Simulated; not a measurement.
# Ag as a strained film

Theory: DFT r2SCAN, scalar-relativistic, plane waves, PAW. (500 eV cutoff, 12×12×2 k-mesh, Gaussian smearing of 0.10 eV, no spin polarisation)

The relaxed crystal:

```xyz
9
Lattice="2.9047 0.0000 0.0000 -1.4524 2.5155 0.0000 0.0000 0.0000 21.3218" Properties=species:S:1:pos:R:3 pbc="T T T"
Ag    0.0000    0.0000    0.0000
Ag    0.0000    0.0000   16.5822
Ag    0.0000    1.6770   18.9541
Ag    1.4524    0.8385    7.1073
Ag    1.4524    0.8385    2.3677
Ag    0.0000    0.0000    4.7396
Ag    0.0000    1.6770   14.2145
Ag    0.0000    1.6770    9.4749
Ag    1.4524    0.8385   11.8468
```

The a-b plane is strained alike in both directions, as on a substrate, while c and the atoms relax within the symmetry that the strain leaves. Stress is positive in compression; energies are free energies at the smearing used, per atom. In a metal the modulus and the response of c depend on the k mesh and the smearing, and in simple metals such as Al they can be off by tens of per cent.

| strain (%) | c (Å) | σ in plane (GPa) | ΔE (meV/atom) |
| --- | --- | --- | --- |
| -3.0 | 21.9387 | 6.54 | 21.35 |
| -2.0 | 21.7199 | 4.27 | 9.75 |
| -1.0 | 21.5091 | 2.21 | 2.79 |
| +0.0 | 21.3218 | 0.34 | 0.00 |
| +1.0 | 21.1041 | -1.17 | 0.80 |
| +2.0 | 20.9161 | -2.53 | 4.85 |
| +3.0 | 20.7006 | -3.44 | 11.32 |

Question: Get the biaxial modulus twice, from the stresses and from the energies of the innermost pair.

Answer: From stress: M = −Δσ/Δε = (2.21 − (-1.17)) / 0.020 = 169 GPa. Two in-plane directions each store σε/2, so the energy density is Mε²: M = (mean ΔE)/(V ε²) = 1.80 meV / (17.311 Å³ × 0.010²) × 0.16022 GPa Å³/meV = 166 GPa. The two agree.

Question: How well does Mε², with M from the stresses, predict the outermost points?

Answer: 16.4 meV predicted against 21.3 computed at -3.0 %; 16.4 meV predicted against 11.3 computed at +3.0 %. Compression costs more than stretching, the usual sign of bonds that stiffen as they shorten.

Question: How does c respond, and up to what thickness can a film with 1 % or 2 % misfit stay coherent on a thick substrate?

Answer: c answers with ε_c = −0.95 ε. In an isotropic solid that ratio is 2ν/(1 − ν), so ν = r/(2 + r) = 0.32. A film of thickness h stores Mε²h per area, 16.9 mJ/m² per nm at 1 %. The Matthews–Blakeslee balance for pure edge misfit dislocations, h = b/(8πf(1 + ν)) × (ln(h/b) + 1), with b taken as the in-plane vector a = 2.90 Å, solved by iteration, gives 2.9 nm at f = 1 % and 1.0 nm at 2 %. This is an isotropic estimate in which the moduli cancel; the real Burgers vector, glide system, anisotropy and slow kinetics can shift it by a factor of a few, mostly upward.

This form isn't the element's structure at ambient conditions.

The layers follow the samarium-type sequence, a mixture of hexagonal and cubic stacking. Because each atom keeps the close-packed neighbour shell of fcc silver, the elastic response should resemble that of a (111) film. Stretching the plane draws the layers together, since the metallic bonding resists a change of volume more than a change of shape.

The asymmetry between compression and tension isn't all anharmonic. The reference cell retains 0.34 GPa of compressive stress, and the energies also place the minimum at a slightly larger in-plane spacing, which adds a term linear in strain. Genuine stiffening remains, as the stress changes faster at every step towards compression, probably through growing repulsion between the filled d shells.

At 2 % misfit the estimated coherent thickness is less than one stacking repeat along c, so a continuum estimate is of doubtful meaning there. Without the same strain series for fcc, the data can't show whether misfit favours this stacking.

Wall times with 9 atoms in the input, where recorded: r2SCAN single point, 38 s on one thread of Intel Xeon Platinum 8375C (Ice Lake); r2SCAN cell relaxation (6 runs), 3.8 to 5.5 min each on one thread of Intel Xeon at 2.7 GHz. Launch command: `dft run input.yaml --threads 1 --pin off --max-ram 2560MiB --backend cpu --events-out ev --progress --plain --runs-dir out`. The times give a sense of scale, and aren't a controlled comparison. The hosts were shared with other jobs. The program was a development build.
